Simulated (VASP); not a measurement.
A run of VASP 6.6.1 is set up as follows.

The input POSCAR:

```
ScS
1.0
    0.0000000000      2.5830000000      2.5830000000
    2.5830000000      0.0000000000      2.5830000000
    2.5830000000      2.5830000000      0.0000000000
Sc S
1 1
Direct
    0.5000000000      0.5000000000      0.5000000000
    0.0000000000      0.0000000000      0.0000000000
```

File INCAR.step1:

```
  PREC = Accurate
  ENCUT = 520
  EDIFF = 1E-5
  ISMEAR = -1
  SIGMA = 0.05
  LREAL = False
  LASPH = True
  NELM = 80
  ALGO = Normal
  ISIF = 2
  LWAVE = True
  LCHARG = False
  LMAXMIX = 4
  NBANDS = 16
  GGA = PE
```

INCAR.step2

```
  PREC = Accurate
  ENCUT = 520
  EDIFF = 1E-7
  ISMEAR = -1
  SIGMA = 0.05
  LREAL = False
  LASPH = True
  NELM = 80
  ALGO = Normal
  ISIF = 2
  LWAVE = False
  LCHARG = False
  LMAXMIX = 4
  METAGGA = R2SCAN
  LHFCALC = True
  AEXX = 0.25
  LMIXTAU = True
  PRECFOCK = Fast
  NBANDS = 16
  ISTART = 1
```

The input KPOINTS:

```
Automatic mesh
0
Gamma
  5 5 5
```

KPOINTS_OPT

```
path GXWKGLUWLK,UX
10
line-mode
reciprocal
 0.0000000000  0.0000000000  0.0000000000  G
 0.5000000000  0.0000000000  0.5000000000  X

 0.5000000000  0.0000000000  0.5000000000  X
 0.5000000000  0.2500000000  0.7500000000  W

 0.5000000000  0.2500000000  0.7500000000  W
 0.3750000000  0.3750000000  0.7500000000  K

 0.3750000000  0.3750000000  0.7500000000  K
 0.0000000000  0.0000000000  0.0000000000  G

 0.0000000000  0.0000000000  0.0000000000  G
 0.5000000000  0.5000000000  0.5000000000  L

 0.5000000000  0.5000000000  0.5000000000  L
 0.6250000000  0.2500000000  0.6250000000  U

 0.6250000000  0.2500000000  0.6250000000  U
 0.5000000000  0.2500000000  0.7500000000  W

 0.5000000000  0.2500000000  0.7500000000  W
 0.5000000000  0.5000000000  0.5000000000  L

 0.5000000000  0.5000000000  0.5000000000  L
 0.3750000000  0.3750000000  0.7500000000  K

 0.6250000000  0.2500000000  0.6250000000  U
 0.5000000000  0.0000000000  0.5000000000  X
```

Potentials or basis: VASP PAW PBE potentials, release 64 (Sc_sv, S).

Command:

```console
$ cat potpaw_PBE.64/Sc_sv/POTCAR potpaw_PBE.64/S/POTCAR > POTCAR
$ cp INCAR.step1 INCAR
$ mpirun -np 1 vasp_std > vasp.out
$ cp INCAR.step2 INCAR
$ mpirun -np 1 vasp_std > vasp.out
```

**Question.** Estimate the pressure.

**Answer.** 1.7 GPa.

Levels at the corners of the path, in eV from the Fermi level:
| point | band 10 | band 11 | band 12 | band 13 |
| --- | --- | --- | --- | --- |
| Γ | -0.65 | -0.65 | 0.72 | 0.72 |
| X | 1.77 | 3.24 | 3.24 | 3.55 |
| X | 1.77 | 3.24 | 3.24 | 3.55 |
| W | 1.07 | 2.68 | 3.25 | 3.31 |
| W | 1.07 | 2.68 | 3.25 | 3.31 |
| K | 2.80 | 2.98 | 3.27 | 3.31 |
| K | 2.80 | 2.98 | 3.27 | 3.31 |
| Γ | -0.65 | -0.65 | 0.72 | 0.72 |
| Γ | -0.65 | -0.65 | 0.72 | 0.72 |
| L | 2.57 | 2.66 | 2.81 | 5.81 |
| L | 2.57 | 2.66 | 2.81 | 5.81 |
| U | 2.80 | 2.98 | 3.27 | 3.31 |
| U | 2.80 | 2.98 | 3.27 | 3.31 |
| W | 1.07 | 2.68 | 3.25 | 3.31 |
| W | 1.07 | 2.68 | 3.25 | 3.31 |
| L | 2.57 | 2.66 | 2.81 | 5.81 |
| L | 2.57 | 2.66 | 2.81 | 5.81 |
| K | 2.80 | 2.98 | 3.27 | 3.31 |
| U | 2.80 | 2.98 | 3.27 | 3.31 |
| X | 1.77 | 3.24 | 3.24 | 3.55 |

Caveat: the k mesh is coarse (spacing up to 0.42 Å⁻¹), so the values aren't converged, least of all with exact exchange; an unscreened hybrid on a path of extra k points without a Coulomb cutoff has errors near the mesh points, so the bands along the path aren't reliable; the PAW data sets were made with another functional, which shifts forces and pressure a little.

Time and hardware: the r2SCAN0 band structure behind this (2 atoms in its input) took 19 min (wall time) on one MPI rank of Intel Xeon 6975P-C (Granite Rapids). The host was shared with other jobs.
